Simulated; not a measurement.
NbSb2, a database entry at a rescaled volume

```yaml
crystal:
  lattice:
    - [5.07934, 1.80170, 0.00000]
    - [5.07934, -1.80170, 0.00000]
    - [4.14255, 0.00000, -7.15491]
  atoms:
    - { symbol: Sb, position: [0.14200, 0.14200, 0.97300] }
    - { symbol: Sb, position: [0.85800, 0.85800, 0.02700] }
    - { symbol: Nb, position: [0.84300, 0.84300, 0.69600] }
    - { symbol: Nb, position: [0.15700, 0.15700, 0.30400] }
    - { symbol: Sb, position: [0.59600, 0.59600, 0.60700] }
    - { symbol: Sb, position: [0.40400, 0.40400, 0.39300] }
```

Single point with PBEsol, no spin polarisation. Cutoff 420 eV, PAW datasets, 8×8×4 Γ-centred k mesh, fermi-dirac filling (width 0.0858 eV).

Task: What is the formation energy?

Result: -0.31 eV an atom against the elements' usual phases (free molecules for gases, crystals otherwise, with no correction for O₂ or N₂), so it is bound against them; other compounds may still compete. Relaxing would lower it.

Task: How is the charge shared?

Result: Bader charges in e: Nb +0.78, Sb -0.50 to -0.28. In the mean Nb gives up most and Sb takes most.

Task: Metal or insulator?

Result: It is a metal, with about 0.7 states/eV a cell as the mean within 0.25 eV of the Fermi level, mostly Nb d (71 %) and Sb p (24 %).

Task: What does the stress say?

Result: The pressure is 2.3 GPa (compression positive), so with the atoms held at these fractions the cell would first expand. The principal stresses 0.6, 2.2, 4.1 GPa differ, so its shape would change too.

Task: Where is the largest force?

Result: The largest is on Sb2 (and as large on other atoms): 0.71 eV/Å, components (-0.52, 0.00, -0.49). It makes 145° with the line to a nearest neighbour, Sb1 at 2.69 Å, pointing away from it.

Origin: a database entry at a rescaled volume.

Run time: the run behind this (6 atoms in its input) needed 65 s of wall time on one thread (processor not recorded). The program was a development build.
